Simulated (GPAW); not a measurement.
Runs of GPAW 26.7.0 on SbAs. It takes space group R-3m (No. 166, trigonal). The conventional cell has a = 4.025 Å, b = 4.025 Å, c = 10.837 Å, α = 90.00°, β = 90.00°, γ = 120.00°. Sb (site symmetry -3m) has 6 As at 2.94 Å as nearest neighbours. As (site symmetry -3m) has 6 Sb at 2.94 Å as nearest neighbours. Measurements of this composition are mostly on another form, of space group No. 160.

| task | level | potentials or basis | cell | k mesh | cutoff (eV) | smearing | convergence | supercell | supercell k mesh | displacement | relaxed first | mesh quality | gap on the mesh (eV) | pressure (GPa) |
| --- | --- | --- | --- | --- | --- | --- | --- | --- | --- | --- | --- | --- | --- | --- |
| phonons | PBEsol+D3 | PAW data sets generated in the run's folder for this functional, pw | relaxed | 8 × 8 × 8 | 510 | fermi-dirac 0.05 eV | density=1e-06 eigenstates=1e-09 | 1 × 1 × 1 | 8 × 8 × 8 | 0.03 | cell | not flagged | none | 0.0 |
| single point | LDA | the program's PAW data sets (release 1.2.1) made for this functional, pw | as given | 8 × 8 × 8 | 600 | improved-tetrahedron-method | - | - | - | - | - | not flagged | none | -5.4 |
| relaxation of cell and atoms | r2SCAN+D3(BJ) | GPAW PAW data sets (gpaw-data 1.2.1), pw | relaxed | 4 × 4 × 4 | 600 | fermi-dirac 0.05 eV | - | - | - | - | - | coarse | none | 0.1 |
| single point | PBEsol | PAW data sets generated in the run's folder for this functional, pw | as given | 7 × 7 × 7 | 450 | fermi-dirac 0.01 eV | - | - | - | - | - | not flagged | none | (a) |
| single point | PBEsol | PAW data sets generated in the run's folder for this functional, pw | the cell as VASP's run set it | 8 × 8 × 8 | 600 | gaussian 0.1 eV | - | - | - | - | - | not flagged | none | -4.4 |

Alike in all rows: no spin polarisation.

**Question.** Estimate the missing entries.

**Answer.** (a) -5.2.

Caveats: some runs use coarse meshes; the cutoff is short for stress and forces, so pressures can be off by a GPa or more (some runs); pairwise dispersion overbinds metals, which lowers pressure and volume (some runs); some modes are imaginary (some runs); the real-space grid changes only in steps as the cell moves (some runs); the PAW data sets were made with another functional, which shifts forces and pressure a little (some runs).

A k mesh can miss the band edges, and the runs leave out spin-orbit coupling on As, Sb.

A gap of «none» marks a metal or a gap under the smearing width.

Not every run made on this cell is shown here.

Wall time of the runs: LDA single point (2 atoms), 22 s; PBEsol single point (2 runs, 2 atoms), 21 to 24 s each; r2SCAN+D3(BJ) cell relaxation (2 atoms), 2.8 min; PBEsol+D3 phonon run, 14 min. They ran on one thread of various Arm Neoverse and Intel Xeon processors. This isn't a like-for-like benchmark. The hosts were shared, so the times are rough.
